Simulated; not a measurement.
# LiMg: tests of the settings

The task here is to estimate one member of a computed series from the others.

Program: an electronic-structure code. Level of theory: DFT PBE, scalar-relativistic, plane waves, PAW for the base; runs at other levels say so in their headings and inputs. These are calculated values, not measurements.

## Starting point

It takes space group Pm-3m (No. 221, cubic). The conventional cell has a = 3.415 Å, b = 3.415 Å, c = 3.415 Å, α = 90.00°, β = 90.00°, γ = 90.00°. Li (site symmetry m-3m) is surrounded by 8 Mg at 2.96 Å. Mg (site symmetry m-3m) has 8 Li at 2.96 Å as nearest neighbours.

Coordinates:

```cif
data_structure
_symmetry_space_group_name_H-M 'P 1'
_symmetry_Int_Tables_number 1
_cell_length_a 3.4153
_cell_length_b 3.4153
_cell_length_c 3.4153
_cell_angle_alpha 90.000
_cell_angle_beta 90.000
_cell_angle_gamma 90.000
_cell_volume 39.84
loop_
_atom_site_label
_atom_site_type_symbol
_atom_site_fract_x
_atom_site_fract_y
_atom_site_fract_z
_atom_site_occupancy
Li1 Li 0.00000 0.00000 0.00000 1
Mg1 Mg 0.50000 0.50000 0.50000 1
```

Source of the structure: the Materials Project (structure only). It is taken as it stands there.

## The base run, which the others are set against

Input file input.yaml:

```yaml
crystal:
  lattice:
    - [3.415326, 0.0, 0.0]
    - [0.0, 3.415326, 0.0]
    - [0.0, 0.0, 3.415326]
  atoms:
    - { symbol: Li, position: [0.0, 0.0, 0.0] }
    - { symbol: Mg, position: [0.5, 0.5, 0.5] }
basis:
  ecutwfc: 420
kpoints:
  mp_grid: { grid: [12, 12, 12] }
hamiltonian:
  xc: pbe
scf:
  occupations: { method: gaussian, width: 0.1 }
output:
  forces: true
  stress: true
  eigenvalues: true
  populations: true
```

Its results, from an earlier run: -1064.3070 eV/atom at zero smearing, pressure 0.38 GPa, largest force 0.000 eV/Å, no gap on the mesh, in 6 SCF cycles and 1.3 s.

The first run:

Input file input.yaml:

```yaml
crystal:
  lattice:
    - [3.415326, 0.0, 0.0]
    - [0.0, 3.415326, 0.0]
    - [0.0, 0.0, 3.415326]
  atoms:
    - { symbol: Li, position: [0.0, 0.0, 0.0] }
    - { symbol: Mg, position: [0.5, 0.5, 0.5] }
basis:
  ecutwfc: 420
kpoints:
  mp_grid: { grid: [12, 12, 12] }
hamiltonian:
  xc: lda
scf:
  occupations: { method: gaussian, width: 0.1 }
output:
  forces: true
  stress: true
  eigenvalues: true
```

Steps of the session up to this table: Functional set to LDA; Functional set to PBEsol; Functional: r2SCAN.

One of the session's tables, all rows but one given; the rest of the session is left out.

It belongs to the step «The sweep of the functional side by side». 

| functional | pressure (GPa) |
| --- | --- |
| PBE | 0.4 |
| LDA | ? |
| PBEsol | 0.0 |
| r2SCAN | 0.4 |

**Question.** Estimate the row for LDA.

As computed: pressure (GPa): -1.3. In the column «pressure (GPa)» it is the lowest.

Wall-clock times with 2 atoms in the input, where recorded: LDA single point, 1 s; PBEsol single point, 1 s; PBE single point, 1.3 s; r2SCAN single point, 2.8 s; PBE single point with spin-orbit coupling, 5.9 s. They ran on 2 threads (processor not recorded). This isn't a like-for-like benchmark. The program was a development build.
